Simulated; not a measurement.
Input for the program (plane-wave DFT, PAW):

```yaml
crystal:
  lattice:
    - [2.9468856549, 0.0, 0.0]
    - [0.0, 2.9468856549, 0.0]
    - [0.0, 0.0, 2.9468856549]
  atoms:
    - { symbol: Fe, position: [0.0, 0.0, 0.0], spin: 3.53 }
    - { symbol: Rh, position: [0.5, 0.5, 0.5], spin: 1.15 }
basis:
  ecutwfc: 420
kpoints:
  mp_grid: { grid: [14, 14, 14] }
hamiltonian:
  xc: pbe
scf:
  occupations: { method: gaussian, width: 0.1 }
output:
  forces: true
  stress: true
  eigenvalues: true
  populations: true
magnetization:
  spin_polarized: true
```

Run as
```bash
dft run input.yaml --threads 1 --pin off --max-ram 2560MiB --backend cpu --events-out ev --progress --plain --runs-dir out
```

All numbers below come from DFT PBE, scalar-relativistic, plane waves, PAW.

Abridged output (iterations and final results):

```
SCF iter   1: F=—  HF=-10884.015134 eV  |F-HF|=—  |Δ(HF+E_count)|=         —  Δρ=6.28e-2 (↑4.40e-2 ↓6.28e-2) dr2=2.63e0  dr2_m=8.11e-2  M=4.221 μB ∫|m|=4.236 μB  β_m=0.30  ethr=3.10e-3  ⟨swp⟩=4.9  Hψ=21013  notcnv=0
Mixer restart at iter 1: flushing history
SCF iter   2: F=—  HF=-10883.380794 eV  |F-HF|=—  |Δ(HF+E_count)|=   6.34e-1  Δρ=4.25e-2 (↑2.32e-2 ↓4.25e-2) dr2=1.04e0  dr2_m=5.42e-2  M=4.252 μB ∫|m|=4.281 μB  β_m=0.52  ethr=3.10e-3  ⟨swp⟩=2.0  Hψ=8617  notcnv=0  defer=322
SCF iter   3: F=—  HF=-10883.402997 eV  |F-HF|=—  |Δ(HF+E_count)|=   2.22e-2  Δρ=2.18e-2 (↑1.95e-2 ↓2.18e-2) dr2=3.69e-1  dr2_m=5.74e-3  M=4.258 μB ∫|m|=4.326 μB  β_m=0.42  ethr=3.10e-3  ⟨swp⟩=2.5  Hψ=8995  notcnv=0  defer=322
SCF iter   4: F=—  HF=-10883.331119 eV  |F-HF|=—  |Δ(HF+E_count)|=   7.19e-2  Δρ=8.39e-3 (↑7.70e-3 ↓8.39e-3) dr2=2.29e-2  dr2_m=6.60e-3  M=4.227 μB ∫|m|=4.299 μB  β_m=0.48  ethr=1.12e-3  ⟨swp⟩=2.5  Hψ=9657  notcnv=0  defer=323
SCF iter   5: F=—  HF=-10883.367889 eV  |F-HF|=—  |Δ(HF+E_count)|=   3.68e-2  Δρ=4.30e-3 (↑3.36e-3 ↓4.30e-3) dr2=5.39e-3  dr2_m=1.70e-3  M=4.205 μB ∫|m|=4.292 μB  β_m=0.72  ethr=6.93e-5  ⟨swp⟩=2.6  Hψ=9650  notcnv=0  defer=323
SCF iter   6: F=—  HF=-10883.379021 eV  |F-HF|=—  |Δ(HF+E_count)|=   1.11e-2  Δρ=1.98e-3 (↑6.45e-4 ↓1.98e-3) dr2=8.18e-4  dr2_m=3.03e-4  M=4.190 μB ∫|m|=4.288 μB  β_m=0.80  ethr=1.63e-5  ⟨swp⟩=2.1  Hψ=8339  notcnv=0  defer=323
SCF iter   7: F=—  HF=-10883.379648 eV  |F-HF|=—  |Δ(HF+E_count)|=   6.27e-4  Δρ=5.65e-4 (↑5.65e-4 ↓4.04e-4) dr2=4.55e-5  dr2_m=4.48e-5  M=4.186 μB ∫|m|=4.288 μB  β_m=0.90  ethr=2.48e-6  ⟨swp⟩=2.1  Hψ=8310  notcnv=0  defer=322
SCF iter   8: F=—  HF=-10883.379633 eV  |F-HF|=—  |Δ(HF+E_count)|=   1.49e-5  Δρ=1.64e-4 (↑6.89e-5 ↓1.64e-4) dr2=1.05e-5  dr2_m=1.53e-6  M=4.186 μB ∫|m|=4.288 μB  β_m=0.83  ethr=1.38e-7  ⟨swp⟩=2.0  Hψ=8434  notcnv=0  defer=322
SCF iter   9: F=—  HF=-10883.379632 eV  |F-HF|=—  |Δ(HF+E_count)|=   1.32e-6  Δρ=2.50e-5 (↑2.16e-5 ↓2.50e-5) dr2=1.26e-7  dr2_m=9.44e-8  M=4.186 μB ∫|m|=4.288 μB  β_m=0.92  ethr=3.18e-8  ⟨swp⟩=2.2  Hψ=7797  notcnv=0  defer=322
SCF iter  10: F=—  HF=-10883.379632 eV  |F-HF|=—  |Δ(HF+E_count)|=   6.03e-8  Δρ=6.48e-6 (↑2.23e-6 ↓6.48e-6) dr2=9.57e-9  dr2_m=2.68e-9  M=4.186 μB ∫|m|=4.288 μB  β_m=0.95  ethr=3.83e-10  ⟨swp⟩=2.4  Hψ=8875  notcnv=0  defer=322
SCF iter  11: F=-10883.379632 eV  HF=-10883.379632 eV  |F-HF|=2.27e-10  |Δ(HF+E_count)|=  8.15e-10  Δρ=9.86e-7 (↑3.14e-7 ↓9.86e-7) dr2=3.52e-10  dr2_m=3.64e-11  M=4.186 μB ∫|m|=4.288 μB  ethr=2.90e-11  ⟨swp⟩=5.1  Hψ=19920  notcnv=0
SCF 1 converged in 11 iterations: F = -10883.379632 eV  dr2 = 3.52e-10
SCF converged after 11 iterations
Magnetization: 4.1861 μB (18.5930 up, 14.4070 down)
Absolute magnetization: 4.2876 μB (∫|ρ↑−ρ↓|, with the PAW one-centre terms)
Spin contamination: 0.0539 ħ² per cell (⟨S²⟩ above its minimum at these occupations)
Per-site moments (μB) at R_I (Å): [(3.14059093, 1.05273210), (1.04044998, 1.05273210)]
Free energy (F): -10883.379632 eV
Harris-Foulkes:  -10883.379632 eV  (|F-HF|=2.27e-10)
Internal energy: -10883.368600 eV  (E = F + TS)
E sigma→0 (E₀):  -10883.374116 eV
Entropy (-TS):   -0.011032 eV (-5.516 meV/atom)
Fermi energy:    20.666798 eV
--- Per-component energies (eV) ---
  E_band       = -305.486374
  E_kinetic    = 921.743632
  E_local      = -3686.475585  (includes V_loc(G=0)·N_el)
  E_nonlocal   = 578.178344
  E_hartree    = 1442.184673
  E_xc         = -339.482482
  E_vxc        = -429.952723  (∫ρ·V_xc dr)
  E_paw        = -4955.684392  (= ΣΔE_a)
  E_vpaw       = -573.349925  (= ΣTr[D̂ρ^β])
  E_aug_tail   = 0.001806  (compensation charges beyond the density's cutoff)
  E_ewald      = -4843.834595
  E_smearing   = -0.011032  (= −TS)
--- Forces (eV/Å), atoms counted from 1 ---
  atom   1  Fe     0.00000000     0.00000000     0.00000000
  atom   2  Rh     0.00000000     0.00000000     0.00000000
--- Stress (GPa, compression-positive) ---
       14.159611       0.000000       0.000000
        0.000000      14.159611       0.000000
        0.000000       0.000000      14.159611
  P = ⅓ Tr σ = 14.1596 GPa (141.596 kbar)
--- Band table (eV; the first three rows and the last of 240) ---
  k-point 0 ↑: bands = ["-68.6603", "-58.4200", "-34.6792", "-34.6792", "-34.6792", "-26.2641", "-26.2641", "-26.2641", "11.9560", "14.4421", "14.4421", "17.1284", "17.1284", "17.1284", "18.7341", "18.7341", "20.3214", "20.3214", "20.3214", "29.4023", "29.4023", "29.4023", "36.9104"]
  k-point 1 ↑: bands = ["-68.6602", "-58.4194", "-34.6810", "-34.6789", "-34.6789", "-26.2722", "-26.2637", "-26.2637", "12.0625", "14.4901", "14.5073", "17.1286", "17.1286", "17.1602", "18.6757", "18.7581", "20.1937", "20.1937", "20.2824", "28.8468", "29.6445", "29.6445", "36.7623"]
  k-point 2 ↑: bands = ["-68.6597", "-58.4180", "-34.6860", "-34.6781", "-34.6781", "-26.2948", "-26.2627", "-26.2627", "12.3744", "14.6323", "14.6924", "17.1329", "17.1329", "17.2536", "18.5036", "18.8280", "19.8543", "19.8543", "20.1688", "27.5414", "30.3243", "30.3243", "36.3823"]
  k-point 119 ↓: bands = ["-65.0201", "-57.5181", "-31.1668", "-31.1668", "-31.1668", "-25.5032", "-25.5032", "-25.5032", "16.3406", "16.3406", "16.3406", "18.9053", "18.9053", "18.9053", "21.1460", "21.1460", "22.0236", "22.0236", "29.2168", "29.5985", "29.5985", "29.5985", "30.9953"]
--- Löwdin populations: 2 sites ---
  site symbol q [e]    m [muB]
     0     Fe     15.5073     3.1669
     1     Rh     17.1744     1.0905
  spilling = 0.009644 (of n_electrons = 33.000000)
```

Self-consistency was reached.

The run took 13 s on 1 thread of Arm Neoverse V1 (shared host), peak memory 0.4 GiB.

Only parallel moments were tried here.